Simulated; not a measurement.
**How much do the gradients of Li2H6PtO6 depend on the method?**

Cell: a computed structure from the Materials Project (it need not be an observed phase), atoms as given.

Space group P-31m (No. 162); a = 5.5547, c = 4.5244 Å, γ = 120.00°.

```
site  Wyckoff  site symmetry       x       y       z
  Li       2c            3.2  0.6667  0.3333  0.0000
   H       6k            ..m  0.3024  0.3024  0.4383
  Pt       1a           -3.m  0.0000  0.0000  0.0000
   O       6k            ..m  0.3199  0.3199  0.2235
```

One atom of each set is listed.

First run. Method: Kohn–Sham DFT, PBE, plane waves and PAW, scalar-relativistic, 420 eV cutoff, Γ-centred 4×4×5 k-points, Fermi–Dirac smearing 0.02 eV.

```csv
site,V_zz (10²¹ V/m²),η
Li,0.051,0.00
H,3.97,0.08
Pt,3.62,0.00
O,-14.12,0.76
```

Second run. The same atoms and settings, except that the functional is r2SCAN and the cutoff is 500 eV.

Question: Given the first result, estimate the second.

Answer: 

| site | V_zz | η | change of V_zz |
| --- | --- | --- | --- |
| Li | 0.054 | 0.00 | 0.00 |
| H | 3.89 | 0.08 | -0.08 |
| Pt | 4.89 | 0.00 | +1.27 |
| O | -14.47 | 0.76 | -0.35 |

The largest change of V_zz is on Pt, from 3.62 to 4.89. In per cent, |V_zz| changes by -2 on H, +35 on Pt, +2 on O (all sites that start above 0.5).

Spin–orbit coupling is left out, which by the program's warning shifts gradients at and beside heavy atoms such as Pt by some per cent, and by up to a factor of two.
For the first run: With these PAW files V_zz is typically within 2 to 3 % of all-electron values, but misses above 10 % occur on Li.
For the second run: At this cell the principal stresses reach 6 GPa in size with r2SCAN, which can matter for small gradients. The largest force is 0.6 eV/Å, so the atoms aren't at the calculated equilibrium and relaxing them would move these values. With these PAW files V_zz is typically within 2 to 3 % of all-electron values, but misses above 10 % occur on Li, Pt.

Run times: of two timed runs behind this (inputs of 15 atoms), the shorter took 11 s of wall time and the longer 22 s, on one thread of Arm Neoverse V1. Launch command: `dft run input.yaml --threads 1 --pin off --max-ram 2560MiB --backend cpu --events-out ev --progress --plain --runs-dir out`. The hosts were shared, so the times are rough. The program was a development build.
